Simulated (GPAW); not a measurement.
Runs of GPAW 26.7.0 on NbIr. Symmetry: P4/mmm, No. 123, tetragonal system. Conventional cell: a = 2.850 Å, b = 2.850 Å, c = 3.861 Å, α = 90.00°, β = 90.00°, γ = 90.00°. Ir (site symmetry 4/mmm) is surrounded by 8 Nb at 2.79 Å and 4 Ir at 2.85 Å. Around Nb (site symmetry 4/mmm) lie 8 Ir at 2.79 Å and 4 Nb at 2.85 Å. 

```tsv
task	level	potentials or basis	cell	k mesh	optimizer	fmax	max steps	target pressure	eigensolver	gap on the mesh (eV)	pressure (GPa)
single point	PW91	PAW data sets generated in the run's folder for this functional, pw	as given	9 × 9 × 7	-	-	-	-	-	none	5.3
single point	RPBE	the program's PAW data sets (release 1.2.1) made for this functional, pw	as given	9 × 9 × 7	-	-	-	-	-	none	8.9
single point	SCAN	GPAW PAW data sets (gpaw-data 1.2.1), pw	as given	9 × 9 × 7	-	-	-	-	-	none	(b)
single point	r2SCAN	GPAW PAW data sets (gpaw-data 1.2.1), pw	as given	9 × 9 × 7	-	-	-	-	-	none	2.9
relaxation of cell and atoms	revPBE	the program's PAW data sets (release 1.2.1) made for this functional, pw	relaxed to -1 GPa	7 × 7 × 5	BFGS	0.02 eV/Å	60	-1 GPa	-	none	-1.0
single point	BLYP	PAW data sets generated in the run's folder for this functional, pw	as given	9 × 9 × 7	-	-	-	-	davidson	none	15.6
single point	revPBE	the program's PAW data sets (release 1.2.1) made for this functional, pw	as given	9 × 9 × 7	-	-	-	-	-	none	(a)
relaxation of cell and atoms	PW91	PAW data sets generated in the run's folder for this functional, pw	relaxed	7 × 7 × 5	BFGS	0.05 eV/Å	60	-	-	none	-0.2
single point	LDA	the program's PAW data sets (release 1.2.1) made for this functional, pw	as given	9 × 9 × 7	-	-	-	-	-	none	-8.9
single point	optB88-vdW	GPAW PAW data sets (gpaw-data 1.2.1), pw	as given	9 × 9 × 7	-	-	-	-	-	none	-
```

Alike in all rows: no spin polarisation; cutoff (eV) 600; smearing fermi-dirac 0.05 eV.

Problem. Fill in the values left out.

Solution. (a) 7.8; (b) -3.5.

Caveats: the PAW data sets were made with another functional, which shifts forces and pressure a little (some runs); the real-space grid changes only in steps as the cell moves (some runs).

A k mesh can miss the band edges, and the runs leave out spin-orbit coupling on Ir, Nb.

A gap of «none» marks a metal or a gap under the smearing width.

Runs at the PBE level aren't shown here.

Time and hardware: 10 timed runs behind this (inputs of 2 atoms) needed 40 s to 2.6 min of wall time each (median 47 s), on one thread of Arm Neoverse V1. For example: optB88-vdW single point, 40 s; RPBE single point, 43 s; BLYP single point, 44 s; PW91 single point, 49 s; r2SCAN single point, 2.4 min; SCAN single point, 2.6 min. The times give a sense of scale, and aren't a controlled comparison. The hosts were shared with other jobs.
